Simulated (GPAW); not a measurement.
Crystal: GaN.

```
Ga N
1.0
     3.18000    0.00000    0.00000
    -1.59000    2.75396    0.00000
     0.00000    0.00000    5.16600
Ga N
2 2
Direct
  0.66667 0.33333 0.50000
  0.33333 0.66667 0.00000
  0.66667 0.33333 0.87500
  0.33333 0.66667 0.37500
```

| Quantity | Value |
| --- | --- |
| Program | GPAW 26.7.0 |
| Task | relaxation of cell and atoms |
| Functional | WC |
| Potentials or basis | PAW data sets generated in the run's folder for this functional |
| Cutoff | 800 eV |
| Basis | pw |
| k mesh | 7 × 7 × 4 |
| Occupations | fermi-dirac, width 0.05 eV |
| Spin | no spin polarisation |

At the start: pressure 9.1 GPa; volume 11.31 Å³/atom.

**Question.** Where does the relaxation end?

**Answer.** Over 19 steps the energy falls by 15.2 meV/atom and the volume is 11.78 Å³/atom (+4.1 %); space group P6_3mc (No. 186, to 0.05 Å).

Step by step:
```
step  energy change (eV)  largest force (eV/Å)  pressure (GPa)  volume (Å³)
   1              0.0000                0.1748            9.11        45.24
   2             -0.0138                0.1100            7.94        45.46
   3             -0.0338                0.0126            5.82        45.87
   4             -0.0514                0.0719            3.11        46.44
   5             -0.0601                0.1029            0.21        47.09
   6             -0.0590                0.0563           -2.30        47.69
   7             -0.0592                0.0524           -2.24        47.67
   8             -0.0596                0.0447           -2.12        47.64
   9             -0.0599                0.0339           -1.95        47.60
  10             -0.0604                0.0207           -1.72        47.54
  11             -0.0609                0.0064           -1.44        47.47
  12             -0.0612                0.0077           -1.11        47.40
  13             -0.0614                0.0191           -0.75        47.31
  14             -0.0614                0.0261           -0.33        47.21
  15             -0.0609                0.0240            0.13        47.10
  16             -0.0609                0.0233            0.13        47.10
  17             -0.0610                0.0220            0.12        47.10
  18             -0.0610                0.0201            0.12        47.10
  19             -0.0610                0.0175            0.12        47.11
```

Final structure:
```
Ga N
1.0
     3.22183    0.00000    0.00000
    -1.61092    2.79019    0.00000
     0.00000    0.00000    5.24000
Ga N
2 2
Cartesian
  1.6109 0.9301 2.6155
  0.0000 1.8601 -0.0045
  1.6109 0.9301 4.5894
  0.0000 1.8601 1.9694
```

Caveat: the data sets keep Ga 3d, Li 1s and Be 1s frozen, and some such compounds lay over 1.5 % in volume off other programs; the real-space grid changes only in steps as the cell moves.

The WC cell relaxation behind this (4 atoms in its input) needed 6.2 min of wall time on one thread of Arm Neoverse V2. The host was shared, so the time is rough.
